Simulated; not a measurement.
Runs of the program on WN2. Symmetry: P-6m2, No. 187, hexagonal system. Conventional cell: a = 2.916 Å, b = 2.916 Å, c = 3.901 Å, α = 90.00°, β = 90.00°, γ = 120.00°. Around W (site symmetry -6m2) lie 6 N at 2.09 Å. Around N (site symmetry 3m) lie 1 N at 1.42 Å. The cell comes from a database or a generator and needn't be the stable form of this composition.

```tsv
level	cutoff (eV)	pressure (GPa)	largest force (eV/Å)
r2SCAN	551	-2.5	0.06
PBE	551	(a)	0.05
LDA	553	(c)	0.04
PBEsol	551	(b)	0.02
```

Alike in all rows: task band structure; potentials or basis all-electron LAPW, scalar-relativistic; no spin polarisation; cell as given; k mesh 10 × 10 × 7; smearing fermi-dirac 0.05 eV; basis error allowed 0.002 eV/atom.

Task: Fill in the values left out.

Result: (a) 3.4; (b) -6.0; (c) -12.7.

Cost: 4 timed runs behind this (inputs of 3 atoms) took 42 to 47 s of wall time each, on 2 threads of Arm Neoverse V1. The hosts were shared, and the program was a development build.
